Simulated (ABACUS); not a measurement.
# DySb (Fm-3m) in ABACUS: notebook

Runs on DySb. Level: PBE. Tasks: equation of state.

All numbers are computed with ABACUS 3.10.1; they aren't measurements. Logs are shortened: lines on timing, memory, paths and dates and some standing lists are left out, and cuts for length are marked.

## 1. The crystal as given

It takes space group Fm-3m (No. 225, cubic). Conventional cell: a = 6.153 Å, b = 6.153 Å, c = 6.153 Å, α = 90.00°, β = 90.00°, γ = 90.00°. Around Dy (site symmetry m-3m) lie 6 Sb at 3.08 Å. Sb (site symmetry m-3m) is surrounded by 6 Dy at 3.08 Å.

## 2. Equation of state, PBE, collinear spin, ferromagnetic start, 27.37 Å³/atom (volume scaled by 0.94)

Input file INPUT:

```
INPUT_PARAMETERS
suffix              DySb
calculation         scf
basis_type          lcao
pseudo_dir          ./
orbital_dir         ./
symmetry            1
dft_functional      pbe
ecutwfc             100
pseudo_rcut         10
nspin               2
nbands              17
ks_solver           genelpa
smearing_method     fd
smearing_sigma      0.00367493
scf_thr             1e-07
scf_nmax            100
mixing_type         broyden
mixing_beta         0.4
cal_force           1
cal_stress          1
out_mul             1
```

Input file STRU:

```
ATOMIC_SPECIES
Dy 162.5000 Dy.upf
Sb 121.7600 Sb.upf

NUMERICAL_ORBITAL
Dy_confined-atom_8au_3s2p2d1f.orb
Sb_confined-atom_8au_2s2p2d.orb

LATTICE_CONSTANT
1.8897261246

LATTICE_VECTORS
0.0000000000 3.0136966635 3.0136966635
3.0136966635 0.0000000000 3.0136966635
3.0136966635 3.0136966635 0.0000000000

ATOMIC_POSITIONS
Direct

Dy
0.0
1
0.0000000000 0.0000000000 0.0000000000 1 1 1 mag 0

Sb
0.0
1
0.5000000000 0.5000000000 0.5000000000 1 1 1 mag 0
```

Input file KPT:

```
K_POINTS
0
Gamma
8 8 8 0 0 0
```

Potentials or basis: PseudoDojo NC SR 0.4.1 PBE standard, lanthanides 3+ (f in core), DZP LCAO (the cutoffs set its grid).

Launch:

```sh
$ OMP_NUM_THREADS=1 mpirun -np 4 abacus > log
```

running log:

```text
ABACUS v3.10.1

               Atomic-orbital Based Ab-initio Computation at UStc

 ------------------------------------------------------------------------------------

 READING GENERAL INFORMATION
                           global_out_dir = OUT.DySb/
                           global_in_card = INPUT
                               pseudo_dir = ./
                              orbital_dir = ./
                                    DSIZE = 4
                                    GSIZE = 1

 READING UNITCELL INFORMATION
                                    ntype = 2
                  lattice constant (Bohr) = 1.88973
              lattice constant (Angstrom) = 1

 READING ATOM TYPE 1
                               atom label = Dy
                      L=0, number of zeta = 3
                      L=1, number of zeta = 2
                      L=2, number of zeta = 2
                      L=3, number of zeta = 1
             number of atom for this type = 1
               magnetization of element 1 = 0

 READING ATOM TYPE 2
                               atom label = Sb
                      L=0, number of zeta = 2
                      L=1, number of zeta = 2
                      L=2, number of zeta = 2
             number of atom for this type = 1
               magnetization of element 2 = 0
          Autoset magnetism for this atom = 1
          Autoset magnetism for this atom = 1

                        TOTAL ATOM NUMBER = 2
DIRECT COORDINATES
    atom                   x                   y                   z     mag                  vx                  vy                  vz
taud_Dy1            0.0000000000        0.0000000000        0.0000000000  1.0000        0.0000000000        0.0000000000        0.0000000000
taud_Sb1            0.5000000000        0.5000000000        0.5000000000  1.0000        0.0000000000        0.0000000000        0.0000000000

                          Volume (Bohr^3) = 369.424
                             Volume (A^3) = 54.7429

 Lattice vectors: (Cartesian coordinate: in unit of a_0)
                   +0             +3.0137             +3.0137
              +3.0137                  +0             +3.0137
              +3.0137             +3.0137                  +0
 Reciprocal vectors: (Cartesian coordinate: in unit of 2 pi/a_0)
            -0.165909           +0.165909           +0.165909
            +0.165909           -0.165909           +0.165909
            +0.165909           +0.165909           -0.165909
 The esolver type has been set to : ksdft_lcao

                PAO radial cut off (Bohr) = 10

 Read in pseudopotential file is Dy.upf
                     pseudopotential type = NC
          exchange-correlation functional = PBE
                 nonlocal core correction = 1
                        valence electrons = 11
[... 200 lines left out ...]
                         PeriodicBoundary = 1
                        Radius(unit:lat0) = 11.2
                                   glayer = [ 5, 5, 5 ]
                             glayer_minus = [ 4, 4, 4 ]

Find the coordinate range of the input atom(unit:lat0).
                                  min_tau = [ -24.1, -24.1, -24.1 ]
                                  max_tau = [ 27.1, 27.1, 27.1 ]
                                BoxNumber = [ 9, 9, 9 ]

 SETUP EXTENDED REAL SPACE GRID FOR GRID INTEGRATION
                          real space grid = [ 54, 54, 54 ]
                 big cell numbers in grid = [ 27, 27, 27 ]
             meshcell numbers in big cell = [ 2, 2, 2 ]
                        extended fft grid = [ 33, 33, 33 ]
                dimension of extened grid = [ 94, 94, 94 ]
                            UnitCellTotal = 125
              Atom number in sub-FFT-grid = 2
    Local orbitals number in sub-FFT-grid = 44
                                ParaV.nnr = 30258
                                 init_chg = atomic

 LCAO ALGORITHM --------------- ION=   1  ELEC=   1--------------------------------
          total magnetism (Bohr mag/cell) = 0.0501923
       absolute magnetism (Bohr mag/cell) = 0.0528217
                        nelec for spin up = 13.0251
                      nelec for spin down = 12.9749
[... 211 lines left out ...]
 Density error is 4.2935878116e-08
----------------------------------------------------------
     Energy           Rydberg                 eV
----------------------------------------------------------
 E_KohnSham     -268.8830288753      -3658.3412882023
 E_KS(sigma->0) -268.8829077555      -3658.3396402828
 E_Harris       -268.8830291472      -3658.3412919024
 E_band         -18.0534181493       -245.6293552073
 E_one_elec     -85.7198874402       -1166.2789011059
 E_Hartree      55.2025148301        751.0687456191
 E_xc           -67.5179005880       -918.6281649945
 E_Ewald        -170.8475134375      -2324.4996718822
 E_entropy(-TS) -0.0002422396        -0.0032958388
 E_descf        0.0000000000         0.0000000000
 E_exx          0.0000000000         0.0000000000
 E_Fermi        0.8532460167         11.6090076230
----------------------------------------------------------

 charge density convergence is achieved
 final etot is -3658.3412882 eV
 EFERMI = 11.609007623 eV

 STATE ENERGY(eV) AND OCCUPATIONS    NSPIN == 2
SPIN UP :
 1/29 kpoint (Cartesian) = 0.0000 0.0000 0.0000 (1559 pws)
       1       -35.9198     0.00195312
       2       -16.5604     0.00195312
       3       -16.5604     0.00195312
       4       -16.5165     0.00195312
       5       -16.5165     0.00195312
       6       -16.5165     0.00195312
[... 9 lines left out ...]
      16        12.6984    6.73380e-13
[... 82 lines left out ...]
       4       -16.5168      0.0117188
       5       -16.5154      0.0117188
       6       -16.5154      0.0117188
[... 9 lines left out ...]
      16        14.0160    1.45327e-23
      17        14.0160    1.45327e-23

[... levels at 52 further k points ...]

-------------------------------------------------
 Total Magnetism (uB)
-------------------------------------------------
                        Dy1         0.0000000097
                        Sb1         0.0000000413
-------------------------------------------------

 correction force for each atom along direction 1 is 9.14617e-14
 correction force for each atom along direction 2 is 2.91114e-14
 correction force for each atom along direction 3 is 1.51280e-14
------------------------------------------------------------------------------------------
 TOTAL-FORCE (eV/Angstrom)
------------------------------------------------------------------------------------------
                       Dy1         0.0000000000         0.0000000000         0.0000000000
                       Sb1         0.0000000000         0.0000000000         0.0000000000
------------------------------------------------------------------------------------------

----------------------------------------------------------------
 TOTAL-STRESS (KBAR)
----------------------------------------------------------------
        60.5849223335         0.0000000000        -0.0000000000
        -0.0000000000        60.5849223335        -0.0000000000
        -0.0000000000         0.0000000000        60.5849223335
----------------------------------------------------------------
 TOTAL-PRESSURE: 60.584922 KBAR

 --------------------------------------------
 !FINAL_ETOT_IS -3658.3412882022544181 eV
 --------------------------------------------
```

mulliken.txt:

```text
 0
CALCULATE THE MULLIkEN ANALYSIS FOR EACH ATOM
 Total charge of spin 1:	13
 Total charge of spin 2:	13
 Total charge:	26
[... 71 lines left out ...]
dx^2-y^2                               1              0.0081              0.0081              0.0162             -0.0000
dxy                                    1              0.0321              0.0321              0.0642              0.0000
SUM OVER M                                            0.0741              0.0741              0.1483              0.0000
SUM OVER M+Zeta                                       5.0729              5.0729             10.1459              0.0000

SUM OVER M+Zeta+L                                     7.9166              7.9166             15.8331              0.0000

Total Charge on atom:                 Sb             15.8331
Total Magnetism on atom:              Sb              0.0000
```

Wall time 22 s (4 MPI ranks of AMD EPYC 7B13 (Zen 3), shared host); peak memory 0.56 GiB.

Results:

| Quantity | Value |
| --- | --- |
| Free energy | -3658.3413 eV |
| Band gap on the k mesh | none (metal or under the smearing width) |
| Net moment | 0.00 μB per cell |
| Absolute moment | 0.00 μB per cell |
| Mulliken charges | Dy +0.83; Sb -0.83 e |

Caveat: the atomic orbitals were generated for these runs and aren't a published set; Mulliken charges move with the basis; the local potential of these files has a noisy tail that shifts the pressure, which isn't listed; the magnetic or orbital state may not be the lowest; all typed moments are zero, and the program then starts from 1 μB on every atom; the noisy tail tilts energy against volume too; spin-orbit coupling is left out, which moves the levels of the heavy elements; the 4f electrons are frozen in the core as for a trivalent ion, so they carry no moment and show no levels; the basis of atomic orbitals isn't converged, which shifts pressures, moduli and gaps.

## 3. Equation of state, PBE, collinear spin, ferromagnetic start, 27.95 Å³/atom (volume scaled by 0.96)

INPUT is that of step 2.

STRU, as its differences from that of step 2:

```diff
@@ -12,5 +12,5 @@
 LATTICE_VECTORS
-0.0000000000 3.0136966635 3.0136966635
-3.0136966635 0.0000000000 3.0136966635
-3.0136966635 3.0136966635 0.0000000000
+0.0000000000 3.0349205787 3.0349205787
+3.0349205787 0.0000000000 3.0349205787
+3.0349205787 3.0349205787 0.0000000000
```

KPT is that of step 2.

Potentials or basis: PseudoDojo NC SR 0.4.1 PBE standard, lanthanides 3+ (f in core), DZP LCAO (the cutoffs set its grid).

Launch:

```sh
$ OMP_NUM_THREADS=1 mpirun -np 4 abacus > log
```

It took 22 s on 4 MPI ranks of AMD EPYC 7B13 (Zen 3), shared host; peak memory 0.56 GiB.

The run converged. Its results:

* Free energy: -3658.3790 eV
* Band gap on the k mesh: none (metal or under the smearing width)
* Net moment: 0.00 μB per cell
* Absolute moment: 0.00 μB per cell
* Mulliken charges: Dy +0.83; Sb -0.83 e

Caveat: the atomic orbitals were generated for these runs and aren't a published set; Mulliken charges move with the basis; the local potential of these files has a noisy tail that shifts the pressure, which isn't listed; the magnetic or orbital state may not be the lowest; all typed moments are zero, and the program then starts from 1 μB on every atom; the noisy tail tilts energy against volume too; spin-orbit coupling is left out, which moves the levels of the heavy elements; the 4f electrons are frozen in the core as for a trivalent ion, so they carry no moment and show no levels; the basis of atomic orbitals isn't converged, which shifts pressures, moduli and gaps.

## 4. Equation of state, PBE, collinear spin, ferromagnetic start, 28.54 Å³/atom (volume scaled by 0.98)

INPUT is that of step 3.

STRU, as its differences from that of step 3:

```diff
@@ -12,5 +12,5 @@
 LATTICE_VECTORS
-0.0000000000 3.0349205787 3.0349205787
-3.0349205787 0.0000000000 3.0349205787
-3.0349205787 3.0349205787 0.0000000000
+0.0000000000 3.0558517268 3.0558517268
+3.0558517268 0.0000000000 3.0558517268
+3.0558517268 3.0558517268 0.0000000000
```

KPT is that of step 3.

Launch:

```sh
$ OMP_NUM_THREADS=1 mpirun -np 4 abacus > log
```

Run time: 22 s. Hardware: 4 MPI ranks of AMD EPYC 7B13 (Zen 3), shared host; peak memory 0.56 GiB.

The run converged. Its results:

* Free energy: -3658.4046 eV
* Band gap on the k mesh: none (metal or under the smearing width)
* Net moment: 0.00 μB per cell
* Absolute moment: 0.00 μB per cell
* Mulliken charges: Dy +0.82; Sb -0.82 e

Caveat: the atomic orbitals were generated for these runs and aren't a published set; Mulliken charges move with the basis; the local potential of these files has a noisy tail that shifts the pressure, which isn't listed; the magnetic or orbital state may not be the lowest; all typed moments are zero, and the program then starts from 1 μB on every atom; the noisy tail tilts energy against volume too; spin-orbit coupling is left out, which moves the levels of the heavy elements; the 4f electrons are frozen in the core as for a trivalent ion, so they carry no moment and show no levels; the basis of atomic orbitals isn't converged, which shifts pressures, moduli and gaps.

## 5. Equation of state, PBE, collinear spin, ferromagnetic start, 29.12 Å³/atom

INPUT is that of step 4.

STRU, as its differences from that of step 4:

```diff
@@ -12,5 +12,5 @@
 LATTICE_VECTORS
-0.0000000000 3.0558517268 3.0558517268
-3.0558517268 0.0000000000 3.0558517268
-3.0558517268 3.0558517268 0.0000000000
+0.0000000000 3.0765000000 3.0765000000
+3.0765000000 0.0000000000 3.0765000000
+3.0765000000 3.0765000000 0.0000000000
```

KPT is that of step 4.

Launch:

```sh
$ OMP_NUM_THREADS=1 mpirun -np 4 abacus > log
```

Wall time 21 s (4 MPI ranks of AMD EPYC 7B13 (Zen 3), shared host); peak memory 0.56 GiB.

Results (log left out):

```
Free energy            : -3658.4193 eV
Band gap on the k mesh : none (metal or under the smearing width)
Net moment             : 0.00 μB per cell
Absolute moment        : 0.00 μB per cell
Mulliken charges       : Dy +0.82; Sb -0.82 e
```

Caveat: the atomic orbitals were generated for these runs and aren't a published set; Mulliken charges move with the basis; the local potential of these files has a noisy tail that shifts the pressure, which isn't listed; the magnetic or orbital state may not be the lowest; all typed moments are zero, and the program then starts from 1 μB on every atom; the noisy tail tilts energy against volume too; spin-orbit coupling is left out, which moves the levels of the heavy elements; the 4f electrons are frozen in the core as for a trivalent ion, so they carry no moment and show no levels; the basis of atomic orbitals isn't converged, which shifts pressures, moduli and gaps.

## 6. Equation of state, PBE, collinear spin, ferromagnetic start, 29.70 Å³/atom (volume scaled by 1.02)

INPUT is that of step 5.

STRU, as its differences from that of step 5:

```diff
@@ -12,5 +12,5 @@
 LATTICE_VECTORS
-0.0000000000 3.0765000000 3.0765000000
-3.0765000000 0.0000000000 3.0765000000
-3.0765000000 3.0765000000 0.0000000000
+0.0000000000 3.0968747660 3.0968747660
+3.0968747660 0.0000000000 3.0968747660
+3.0968747660 3.0968747660 0.0000000000
```

KPT is that of step 5.

Potentials or basis: PseudoDojo NC SR 0.4.1 PBE standard, lanthanides 3+ (f in core), DZP LCAO (the cutoffs set its grid).

Launch:

```sh
$ OMP_NUM_THREADS=1 mpirun -np 4 abacus > log
```

It took 20 s on 4 MPI ranks of AMD EPYC 7B13 (Zen 3), shared host; peak memory 0.56 GiB.

It converged, with:

```yaml
Free_energy: -3658.4243 eV
Band_gap_on_the_k_mesh: none (metal or under the smearing width)
Net_moment: 0.00 μB per cell
Absolute_moment: 0.00 μB per cell
Mulliken_charges: Dy +0.82; Sb -0.82 e
```

Caveat: the atomic orbitals were generated for these runs and aren't a published set; Mulliken charges move with the basis; the local potential of these files has a noisy tail that shifts the pressure, which isn't listed; the magnetic or orbital state may not be the lowest; all typed moments are zero, and the program then starts from 1 μB on every atom; the noisy tail tilts energy against volume too; spin-orbit coupling is left out, which moves the levels of the heavy elements; the 4f electrons are frozen in the core as for a trivalent ion, so they carry no moment and show no levels; the basis of atomic orbitals isn't converged, which shifts pressures, moduli and gaps.

## 7. Equation of state, PBE, collinear spin, ferromagnetic start, 30.28 Å³/atom (volume scaled by 1.04)

INPUT is that of step 6.

STRU, as its differences from that of step 6:

```diff
@@ -12,5 +12,5 @@
 LATTICE_VECTORS
-0.0000000000 3.0968747660 3.0968747660
-3.0968747660 0.0000000000 3.0968747660
-3.0968747660 3.0968747660 0.0000000000
+0.0000000000 3.1169849059 3.1169849059
+3.1169849059 0.0000000000 3.1169849059
+3.1169849059 3.1169849059 0.0000000000
```

KPT is that of step 6.

Launch:

```sh
$ OMP_NUM_THREADS=1 mpirun -np 4 abacus > log
```

Run time: 20 s. Hardware: 4 MPI ranks of AMD EPYC 7B13 (Zen 3), shared host; peak memory 0.56 GiB.

It converged, with:

* Free energy: -3658.4203 eV
* Band gap on the k mesh: none (metal or under the smearing width)
* Net moment: 0.00 μB per cell
* Absolute moment: 0.00 μB per cell
* Mulliken charges: Dy +0.81; Sb -0.81 e

Caveat: the atomic orbitals were generated for these runs and aren't a published set; Mulliken charges move with the basis; the local potential of these files has a noisy tail that shifts the pressure, which isn't listed; the magnetic or orbital state may not be the lowest; all typed moments are zero, and the program then starts from 1 μB on every atom; the noisy tail tilts energy against volume too; spin-orbit coupling is left out, which moves the levels of the heavy elements; the 4f electrons are frozen in the core as for a trivalent ion, so they carry no moment and show no levels; the basis of atomic orbitals isn't converged, which shifts pressures, moduli and gaps.

## 8. Equation of state, PBE, collinear spin, ferromagnetic start, 30.87 Å³/atom (volume scaled by 1.06)

INPUT is that of step 7.

STRU, as its differences from that of step 7:

```diff
@@ -12,5 +12,5 @@
 LATTICE_VECTORS
-0.0000000000 3.1169849059 3.1169849059
-3.1169849059 0.0000000000 3.1169849059
-3.1169849059 3.1169849059 0.0000000000
+0.0000000000 3.1368388482 3.1368388482
+3.1368388482 0.0000000000 3.1368388482
+3.1368388482 3.1368388482 0.0000000000
```

KPT is that of step 7.

Launch:

```sh
$ OMP_NUM_THREADS=1 mpirun -np 4 abacus > log
```

Run time: 19 s. Hardware: 4 MPI ranks of AMD EPYC 7B13 (Zen 3), shared host; peak memory 0.56 GiB.

The run converged. Its results:

| Item | Value |
| --- | --- |
| Free energy | -3658.4080 eV |
| Band gap on the k mesh | none (metal or under the smearing width) |
| Net moment | 0.00 μB per cell |
| Absolute moment | 0.00 μB per cell |
| Mulliken charges | Dy +0.81; Sb -0.81 e |

Caveat: the atomic orbitals were generated for these runs and aren't a published set; Mulliken charges move with the basis; the local potential of these files has a noisy tail that shifts the pressure, which isn't listed; the magnetic or orbital state may not be the lowest; all typed moments are zero, and the program then starts from 1 μB on every atom; the noisy tail tilts energy against volume too; spin-orbit coupling is left out, which moves the levels of the heavy elements; the 4f electrons are frozen in the core as for a trivalent ion, so they carry no moment and show no levels; the basis of atomic orbitals isn't converged, which shifts pressures, moduli and gaps.

## 9. Equation of state, PBE, collinear spin, ferromagnetic start

Potentials or basis: PseudoDojo NC SR 0.4.1 PBE standard, lanthanides 3+ (f in core), DZP LCAO (the cutoffs set its grid).

This step only gathers the single runs of the series.

Energy against volume, from the lowest point:
```tsv
volume (Å³/atom)	energy (meV/atom)
27.372	41.50
27.954	22.63
28.536	9.82
29.119	2.47
29.701	0.00
30.283	2.01
30.866	8.15
```

Caveat: the atomic orbitals were generated for these runs and aren't a published set; the local potential of these files has a noisy tail that shifts the pressure, which isn't listed; the magnetic or orbital state may not be the lowest; all typed moments are zero, and the program then starts from 1 μB on every atom; the noisy tail tilts energy against volume too; spin-orbit coupling is left out, which moves the levels of the heavy elements; the 4f electrons are frozen in the core as for a trivalent ion, so they carry no moment and show no levels; the basis of atomic orbitals isn't converged, which shifts pressures, moduli and gaps.
